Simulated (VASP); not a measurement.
VPt3: equation of state with PBE

The system is VPt3.

```
CELL_PARAMETERS angstrom
-1.93050 1.93050 3.91200
1.93050 -1.93050 3.91200
1.93050 1.93050 -3.91200
ATOMIC_POSITIONS crystal
Pt 0.25000 0.75000 0.50000
Pt 0.75000 0.25000 0.50000
Pt 0.50000 0.50000 0.00000
V 0.00000 0.00000 0.00000
```

```yaml
Program: VASP 6.6.1
Task: equation of state
Functional: PBE
Potentials_or_basis: VASP PAW PBE potentials, release 64 (Pt, V_sv)
Cutoff: 520 eV
k_mesh: 10 × 10 × 10
Occupations: fermi-dirac, width 0.05 eV
Spin: collinear spin, ferromagnetic start
Starting_moments: "[0.0, 0.0, 0.0, 2.0] μB"
```

- Equilibrium volume: 14.93 Å³/atom
- Bulk modulus at fixed shape and positions: 250 GPa
- Pressure derivative of the bulk modulus: 5.1

Energy against volume, from the lowest point:
```
volume (Å³/atom)  energy (meV/atom)
          13.705              92.72
          13.996              51.44
          14.288              23.18
          14.579               6.46
          14.871               0.00
          15.163               2.63
          15.454              13.33
```

All runs of the series together: 38 min on 1 thread of Intel(R) Xeon(R) Platinum 8559C (Emerald Rapids), on a shared host.

Caveat: the cell was scaled at fixed shape and fractional positions, which overstates the stiffness of a crystal with free parameters, most of all of layers and chains. Spin-orbit coupling is left out, which matters for the levels of Pt.
